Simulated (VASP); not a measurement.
# VASP 6.6.1, r²SCAN single-point calculation, AgI (database structure)

INCAR

```
ISIF = 2
NBANDS = 16
ENCUT = 520
LELF = .TRUE.
LCHARG = .TRUE.
LWAVE = .FALSE.
IBRION = -1
PREC = Accurate
LASPH = .TRUE.
ALGO = Normal
NELM = 120
METAGGA = R2SCAN
SIGMA = 0.01
ISMEAR = 0
EDIFF = 1E-7
NSW = 0
LREAL = .FALSE.
```

KPOINTS

```
KPOINTS created by Atomic Simulation Environment
0
Gamma
8 8 8
0 0 0
```

KPOINTS_OPT

```
special points
8
Reciprocal
0.0000000000 0.0000000000 0.0000000000 1
0.5000000000 0.0000000000 0.5000000000 1
0.6250000000 0.2500000000 0.6250000000 1
0.3750000000 0.3750000000 0.7500000000 1
0.5000000000 0.5000000000 0.5000000000 1
0.5000000000 0.2500000000 0.7500000000 1
0.0000000000 0.0000000000 0.5000000000 1
0.0000000000 0.5000000000 0.5000000000 1
```

POSCAR

```
Ag I
 1.0000000000000000
    -0.0000000000000000    3.0625565718549876    3.0625565718549876
     3.0625565718549876   -0.0000000000000000    3.0625565718549876
     3.0625565718549876    3.0625565718549876   -0.0000000000000000
 Ag  I
   1   1
Cartesian
 -0.0000000000000000  0.0000000000000000 -0.0000000000000000
  3.0625565718549876  3.0625565718549876  3.0625565718549876
```

VASP ran with the recommended PBE PAW datasets (18 valence electrons in the cell).

Command

```
mpirun -np 1 vasp_std
```

From OUTCAR

```
k-points           NKPTS =     29   k-points in BZ     NKDIM =     29   number of bands    NBANDS=     16

   NELECT =      18.0000    total number of electrons

   dimension x,y,z NGX =    32 NGY =   32 NGZ =   32
   dimension x,y,z NGXF=    64 NGYF=   64 NGZF=   64

  energy-cutoff  :      520.00
  volume of cell :       57.45
      direct lattice vectors                 reciprocal lattice vectors
     0.000000000  3.062556572  3.062556572    -0.163262290  0.163262290  0.163262290
     3.062556572  0.000000000  3.062556572     0.163262290 -0.163262290  0.163262290
     3.062556572  3.062556572  0.000000000     0.163262290  0.163262290 -0.163262290

 k-points in reciprocal lattice and weights: KPOINTS created by Atomic Simulation Env
   0.00000000  0.00000000  0.00000000       0.002
   0.12500000  0.00000000  0.00000000       0.016
   0.25000000  0.00000000  0.00000000       0.016
   0.37500000  0.00000000  0.00000000       0.016
   0.50000000  0.00000000  0.00000000       0.008
   0.12500000  0.12500000  0.00000000       0.012
   0.25000000  0.12500000  0.00000000       0.047
   0.37500000  0.12500000  0.00000000       0.047
   ...

 E-fermi :   4.6067

 k-point     1 :       0.0000    0.0000    0.0000
  band No.  band energies     occupation
      1      -8.7480      2.00000
      2       1.3321      2.00000
      3       1.3321      2.00000
      4       1.3776      2.00000
      5       1.3776      2.00000
      6       1.3776      2.00000
      7       3.1530      2.00000
      8       3.1530      2.00000
      9       3.1530      2.00000
     10       6.1730      0.00000
     11      13.1333      0.00000
     12      13.1333      0.00000
     13      13.1333      0.00000
     14      14.3111      0.00000
     15      14.7397      0.00000
     16      14.7397      0.00000

 k-point     2 :       0.1250    0.0000    0.0000
  band No.  band energies     occupation
      1      -8.6696      2.00000
      2       1.1322      2.00000
      3       1.1323      2.00000
      4       1.2571      2.00000
      5       1.4030      2.00000
      6       1.4030      2.00000
      7       2.5288      2.00000
      8       3.4111      2.00000
      9       3.4111      2.00000
     10       6.9839      0.00000
     11      12.0805      0.00000
     12      12.8707      0.00000
     13      12.8707      0.00000
     14      13.9976      0.00000
     15      13.9976      0.00000
     16      14.3245      0.00000

 k-point     3 :       0.2500    0.0000    0.0000
  band No.  band energies     occupation
      1      -8.4677      2.00000
      2       0.6128      2.00000
      3       0.7681      2.00000
      4       0.7681      2.00000
      5       1.4749      2.00000
      6       1.4749      2.00000
      7       1.9919      2.00000
      8       3.9185      2.00000
      9       3.9185      2.00000
     10       8.1601      0.00000
     11      11.1174      0.00000
     12      11.7092      0.00000
     13      11.7092      0.00000
     14      14.1223      0.00000
     15      14.4879      0.00000
     16      14.4879      0.00000

 k-point     4 :       0.3750    0.0000    0.0000
  band No.  band energies     occupation
      1      -8.2438      2.00000
      2      -0.1975      2.00000
      3       0.4910      2.00000
      4       0.4910      2.00000
      5       1.5491      2.00000
      6       1.5491      2.00000
      7       1.9241      2.00000
      8       4.3622      2.00000
      9       4.3622      2.00000
     10       8.4924      0.00000
     11      10.7647      0.00000
     12      10.7647      0.00000
     13      11.0000      0.00000
     14      14.7494      0.00000
     15      15.5958      0.00000
     16      15.5958      0.00000

 k-point     5 :       0.5000    0.0000    0.0000
  band No.  band energies     occupation
      1      -8.1431      2.00000
      2      -0.5245      2.00000
      3       0.3911      2.00000
      4       0.3911      2.00000
      5       1.5805      2.00000
      6       1.5805      2.00000
      7       1.9298      2.00000
      8       4.5408      2.00000
      9       4.5408      2.00000
     10       8.4139      0.00000
     11      10.4130      0.00000
     12      10.4130      0.00000
     13      11.0994      0.00000
     14      15.6989      0.00000
     15      16.4716      0.00000
     16      16.4716      0.00000

 k-point     6 :       0.1250    0.1250    0.0000
  band No.  band energies     occupation
      1      -8.6457      2.00000
      2       0.8553      2.00000
      3       1.3456      2.00000
      4       1.3456      2.00000
      5       1.3483      2.00000
      6       1.3508      2.00000
      7       2.9985      2.00000
      8       3.0861      2.00000
      9       3.0861      2.00000
     10       7.2880      0.00000
     11      12.0827      0.00000
     12      12.1509      0.00000
     13      12.9455      0.00000
     14      12.9455      0.00000
     15      15.6845      0.00000
     16      15.6845      0.00000

 k-point     7 :       0.2500    0.1250    0.0000
  band No.  band energies     occupation
      1      -8.4903      2.00000
      2       0.4532      2.00000
      3       1.0614      2.00000
      4       1.1027      2.00000
      5       1.4074      2.00000
      6       1.4718      2.00000
      7       2.2488      2.00000
      8       3.2564      2.00000
      9       3.6776      2.00000
     10       8.2380      0.00000
     11      10.7403      0.00000
     12      11.5802      0.00000
     13      12.5765      0.00000
     14      13.3933      0.00000
     15      15.4770      0.00000
     16      15.4923      0.00000

 k-point     8 :       0.3750    0.1250    0.0000
  band No.  band energies     occupation
      1      -8.2783      2.00000
      2       0.0159      2.00000
      3       0.6178      2.00000
      4       0.7057      2.00000
      5       1.4851      2.00000
      6       1.5586      2.00000
      7       1.9557      2.00000
      8       3.7042      2.00000
      9       4.0573      2.00000
     10       8.6911      0.00000
     11       9.8540      0.00000
     12      11.7166      0.00000
     13      11.7635      0.00000
     14      14.0113      0.00000
     15      15.8217      0.00000
     16      16.2200      0.00000

 k-point     9 :       0.5000    0.1250    0.0000
  band No.  band energies     occupation
      1      -8.1359      2.00000
      2      -0.3440      2.00000
      3       0.4240      2.00000
      4       0.4715      2.00000
      5       1.5551      2.00000
      6       1.5893      2.00000
      7       1.9180      2.00000
      8       4.0209      2.00000
      9       4.1810      2.00000
     10       8.7972      0.00000
     11       9.4842      0.00000
     12      10.9979      0.00000
     13      12.2298      0.00000
     14      14.8157      0.00000
     15      16.5952      0.00000
     16      16.9962      0.00000

 k-point    10 :      -0.3750    0.1250    0.0000
  band No.  band energies     occupation
      1      -8.1663      2.00000
      2      -0.2822      2.00000
      3       0.4199      2.00000
      4       0.5499      2.00000
      5       1.5562      2.00000
      6       1.5733      2.00000
      7       1.9338      2.00000
      8       3.6783      2.00000
      9       4.4795      2.00000
     10       9.0491      0.00000
     11       9.5658      0.00000
     12      10.7505      0.00000
     13      12.0700      0.00000
     14      15.2824      0.00000
     15      15.3143      0.00000
     16      17.0884      0.00000

 k-point    11 :      -0.2500    0.1250    0.0000
  band No.  band energies     occupation
      1      -8.3462      2.00000
      2       0.1872      2.00000
      3       0.5502      2.00000
      4       0.9079      2.00000
      5       1.4862      2.00000
      6       1.5314      2.00000
      7       2.0448      2.00000
      8       3.2391      2.00000
      9       4.4092      2.00000
     10       8.9264      0.00000
     11      10.2441      0.00000
     12      11.1479      0.00000
     13      11.5732      0.00000
     14      14.1089      0.00000
     15      15.2284      0.00000
     16      16.2578      0.00000

 k-point    12 :      -0.1250    0.1250    0.0000
  band No.  band energies     occupation
      1      -8.5519      2.00000
      2       0.7822      2.00000
      3       0.8197      2.00000
      4       1.2086      2.00000
      5       1.4245      2.00000
      6       1.4569      2.00000
      7       2.3760      2.00000
      8       3.0138      2.00000
      9       3.9753      2.00000
     10       7.9132      0.00000
     11      11.5390      0.00000
     12      11.6767      0.00000
     13      12.1374      0.00000
     14      13.4405      0.00000
     15      15.0102      0.00000
     16      15.2811      0.00000

 ...

  Total       -0.0203001     -0.0203001     -0.0203001      0.0000000      0.0000000      0.0000000
  in kB       -0.5661435     -0.5661435     -0.5661435      0.0000000      0.0000000      0.0000000
  external PRESSURE =      -0.5661435 kB  Pullay stress =       0.0000000 kB

 POSITION                                       TOTAL-FORCE (eV/Angst)
 -----------------------------------------------------------------------------------
      0.00000      0.00000      0.00000        -0.000000     -0.000000     -0.000000
      3.06256      3.06256      3.06256         0.000000      0.000000      0.000000
 -----------------------------------------------------------------------------------
    total drift:                                0.000000     -0.000000     -0.000000

  FREE ENERGIE OF THE ION-ELECTRON SYSTEM (eV)
  ---------------------------------------------------
  free  energy   TOTEN  =       -46.4443509373 eV

  energy  without entropy=      -46.4443509373  energy(sigma->0) =      -46.44435094
```

- gap between bands v and c: 1.15 eV
- least direct gap: 3.02 eV
- pressure: -0.1 GPa

Band v is the last that the valence electrons fill when counted band by band, and c is the next.

The run took about 69 s on one core of a shared host (Intel Xeon Platinum 8488C) and held 0.2 GiB at most.
